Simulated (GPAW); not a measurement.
Set up this calculation in GPAW 26.7.0, as an ASE script.

- Task: single point
- Functional: TB-mBJ
- Potentials or basis: GPAW PAW data sets for LDA (gpaw-data 1.2.1)
- Cutoff: 600 eV
- Basis: pw
- k mesh: 6 × 6 × 3
- Occupations: fermi-dirac, width 0.05 eV
- Spin: no spin polarisation
- Maxiter: 150

The structure of SnS2 (Berndtite-2T) lies in SnS2.xyz:

```xyz
3
Lattice="3.6390000000 0.0000000000 0.0000000000 -1.8195000000 3.1514664444 0.0000000000 0.0000000000 0.0000000000 5.8680000000" Properties=species:S:1:pos:R:3 pbc="T T T"
Sn     0.0000000000      0.0000000000      0.0000000000
S      1.8195000002      1.0504888147      4.4010000000
S     -0.0000000002      2.1009776297      1.4670000000
```

These files were run (other wordings do the same):

run.py

```python
from ase.dft.bandgap import bandgap
from ase.io import read, write
from gpaw import GPAW, PW

atoms = read('SnS2.xyz')

calc = GPAW(mode=PW(600),
            xc='TB09',
            kpts={'size': (6, 6, 3), 'gamma': True},
            occupations={'name': 'fermi-dirac', 'width': 0.05},
            nbands=24,
            convergence={'density': 1e-05, 'energy': 1e-05},
            eigensolver='cg',
            maxiter=150,
            txt='gpaw.txt')
atoms.calc = calc
energy = atoms.get_potential_energy()
calc.write('gs.gpw')
write('result.traj', atoms)
print('Fermi level:', round(calc.get_fermi_level(), 4), 'eV')
print(f'Gap: {bandgap(calc)[0]:.4f} eV, direct: {bandgap(calc, direct=True)[0]:.4f} eV')
```

Potentials or basis: GPAW PAW data sets for LDA (gpaw-data 1.2.1), pw.

Command:

```console
$ OMP_NUM_THREADS=1 python run.py
```

It gave:

- Band gap on the k mesh: 2.17 eV, indirect (least direct gap 2.69 eV)

Caveat: a model potential gives levels but no total energy; spin-orbit coupling is left out, which moves the levels of the heavy elements; an odd mesh through Γ misses points on the zone boundary, where band edges often lie.

Run time: 60 s on 1 thread of Intel(R) Xeon(R) Platinum 8488C (Sapphire Rapids), on a shared host, peak memory 0.29 GiB.
